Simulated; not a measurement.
**Response of HfRh3 to small distortions**

```
CELL_PARAMETERS angstrom
3.91100 0.00000 0.00000
0.00000 3.91100 0.00000
0.00000 0.00000 3.91100
ATOMIC_POSITIONS crystal
Hf 0.00000 0.00000 0.00000
Rh 0.00000 0.50000 0.50000
Rh 0.50000 0.00000 0.50000
Rh 0.50000 0.50000 0.00000
```

Atom numbers follow the list: Hf1, Rh2, Rh3, Rh4.

The geometry is COD entry 1537856, unchecked; take it as a test cell.

Spin polarisation is left out, and whether a magnetic state lies lower isn't shown here.

Spin–orbit coupling is left out, though it moves levels of the heavy atoms by tenths of an eV or more.

All numbers below come from DFT, PBEsol, all-electron PAW with datasets made for the crystal, scalar-relativistic.

Numerical set-up: a Γ-centred 9×9×9 k mesh, Fermi–Dirac smearing of 0.05 eV, cutoff 400 eV (chosen by the program for this cell), no spin polarisation.

The unchanged cell is at -2.98 GPa.

In a metal, stresses and small energies carry noise from the k mesh.

x, y and z are the Cartesian axes of the cell as listed; fractional coordinates follow a strain, and an engineering shear is twice the off-diagonal strain component.

With equal xy, yz and zx engineering shear strains of -2 %: energy change +9 meV/atom; stress change (xx, yy, zz, yz, xz, xy) 0.33, 0.33, 0.33, 3.20, 3.20, 3.20 GPa, compression positive.

Q: With this change (equal xy, yz and zx engineering shear strains of -1 %), what becomes of the energy and stress?

A: Energy change +2 meV/atom; stress change (xx, yy, zz, yz, xz, xy) 0.08, 0.08, 0.08, 1.61, 1.61, 1.61 GPa, compression positive.

Q: With this change (equal xy, yz and zx engineering shear strains of +1 %), what becomes of the energy and stress?

A: Energy change +2 meV/atom; stress change (xx, yy, zz, yz, xz, xy) 0.08, 0.08, 0.08, -1.63, -1.63, -1.63 GPa, compression positive.

Q: With this change (equal xy, yz and zx engineering shear strains of +2 %), what becomes of the energy and stress?

A: Energy change +9 meV/atom; stress change (xx, yy, zz, yz, xz, xy) 0.34, 0.34, 0.34, -3.26, -3.26, -3.26 GPa, compression positive.

Time and hardware: 5 timed runs behind this (inputs of 4 atoms) needed 43 to 74 s of wall time each (median 44 s), on one thread of Arm Neoverse V1 or Intel Xeon 6975P-C (Granite Rapids). Launch command: `dft run input.yaml --threads 1 --pin off --max-ram 4096MiB --backend cpu --events-out ev --progress --plain --runs-dir out`. The hosts were shared with other jobs. The program was a development build.
